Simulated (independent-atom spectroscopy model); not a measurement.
**LiV₂O₄: photoelectron survey**

Material: LiV₂O₄, density 4.098 g/cm³ (from a cell in the Crystallography Open Database). Simulated without chemical shifts from Dirac-Slater cross sections, dipole angular factors and TPP-2M paths; analyser transmission is flat. The TPP-2M gap parameter is set to 0, which shortens the paths if the solid is an insulator. At this photon energy non-dipole terms are ignored and TPP-2M is extrapolated. Listed are full shells bound by more than 14 eV, with kinetic energy above 150 eV and area above 1 % of the strongest (a doublet is listed only if both partners pass the cuts on binding and kinetic energy, and then whole if its stronger partner passes 1 %); Auger lines and the 2s levels of N, O and F are left out, and shallow levels are bands in real solids.

Input settings:

```yaml
task: "xps"
elements: ["Li", "V", "O"]
counts: [1, 2, 4]
density: 4.098   # g/cm^3
photon_energy: 2984.3   # eV
source_analyser_angle: 45   # deg
valence_electrons: 35
tpp_gap_parameter: 0.0   # eV
```

Conditions: photon energy 2984.3 eV, 45° between source and analyser.

```csv
binding energy (eV),assignment,relative intensity
37.2,V 3p,20.4
66.3,V 3s,16.2
512.1,V 2p3/2,100.0
519.8,V 2p1/2,52.2
532.0,O 1s,91.8
626.7,V 2s,97.1
```

No peak is listed for Li: its lines are not excited, lie outside the range or fall under the cut.
